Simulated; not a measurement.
A 6-atom cell of Au2S started from a crystallographic database, relaxed with r2SCAN in a plane-wave code: space group Pn-3m (No. 224), cubic; a = 5.280 Å in the conventional setting, 24.53 Å³ an atom. Around S lie 4 Au at 2.29 Å; around Au lie 2 S at 2.29 Å. The primitive cell holds 6 atoms in 147.18 Å³. The values are computed, spin-unpolarised, and not measurements.

Computed values: PBE gives a gap of 2.12 eV and PBE0 (25 % exact exchange) 3.53 eV; one over PBE's mean ε∞ is 0.137. HSE06 (4×4×4) gives a least gap of 2.90 eV, direct. r2SCAN's ε∞ is 6.77.

(1) Taking the gap as linear in the share of unscreened exchange, estimate the gap of the hybrid whose share is 1/ε∞.

(2) At what wavelength does absorption set in by HSE06, excitons left aside?

(3) What refractive index and reflectivity at normal incidence follow, below the gap and above the phonons?

Results:

(1) The slope is (3.53 − 2.12)/0.25 = 5.64 eV per unit share, so E_g ≈ 2.12 + 5.64 × 0.137 = 2.89 eV. The run with that share gives 2.88 eV (4×4×4 mesh), -0.01 eV from the straight line.

(2) λ = 1239.84 eV nm/E: 428 nm for the least gap. The direct edge lies in the visible range.

(3) n = √6.77 = 2.602; R = ((n − 1)/(n + 1))² = (1.602/3.602)² = 19.8 % a face.

Spin-orbit coupling is left out, which matters wherever the heavy atoms make up the band edges.

The meshes of the hybrids are coarse, so their gaps aren't converged to the digits shown.

Cost: 9 timed runs behind this (inputs of 6 atoms) needed 4.6 s to 1.8 min of wall time each (median 36 s), on 2 threads of AMD EPYC 7R13 (Zen 3), plus one NVIDIA H100 GPU for 3 of the runs. For example: PBE band structure, 7.7 s on 2 threads; HSE06 single point, 40 s on one NVIDIA H100 GPU, with 2 threads. Each time covers all that its run computed. The hosts were shared with other jobs. The program was a development build.
